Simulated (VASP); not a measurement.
Set up this calculation in VASP 6.6.1, as the native input.

* Task: single point
* Functional: PBE
* Potentials or basis: VASP PAW PBE potentials, release 64 (La, H)
* Cutoff: 520 eV
* k mesh: 8 × 8 × 8
* Occupations: fermi-dirac, width 0.05 eV
* Spin: no spin polarisation
* Further INCAR settings: ALGO = Normal; EDIFF = 1e-07; NBANDS = 15

The structure of LaH3 lies in POSCAR:

```
LaH3
1.0
    0.0000000000      2.7864794500      2.7864794500
    2.7864794500      0.0000000000      2.7864794500
    2.7864794500      2.7864794500      0.0000000000
La H
1 3
Direct
    0.0000000000      0.0000000000      0.0000000000
    0.2500000000      0.2500000000      0.2500000000
    0.7500000000      0.7500000000      0.7500000000
    0.5000000000      0.5000000000      0.5000000000
```

The cell comes from a database or a generator and needn't be the stable form of this composition.

These files were run (other wordings do the same):

INCAR

```
SYSTEM = LaH3
ALGO = Normal
EDIFF = 1E-7
ENCUT = 520
GGA = PE
ISIF = 2
ISMEAR = -1
LASPH = .TRUE.
LCHARG = .FALSE.
LREAL = .FALSE.
LWAVE = .FALSE.
NBANDS = 15
NELM = 60
PREC = Accurate
SIGMA = 0.05
```

KPOINTS

```
k-points
0
G
  8 8 8
  0 0 0
```

Potentials or basis: VASP PAW PBE potentials, release 64 (La, H).

Command:

```sh
$ cat potpaw_PBE.64/La/POTCAR potpaw_PBE.64/H/POTCAR > POTCAR
$ mpirun -np 1 vasp_std > vasp.out
```

Results of the run:

- Pressure: -0.4 GPa
- Band gap on the k mesh: none (metal or under the smearing width)

It took 50 s on 1 thread of AMD EPYC 7R43 64-Core Processor (Zen 3), on a shared host, peak memory 0.15 GiB.
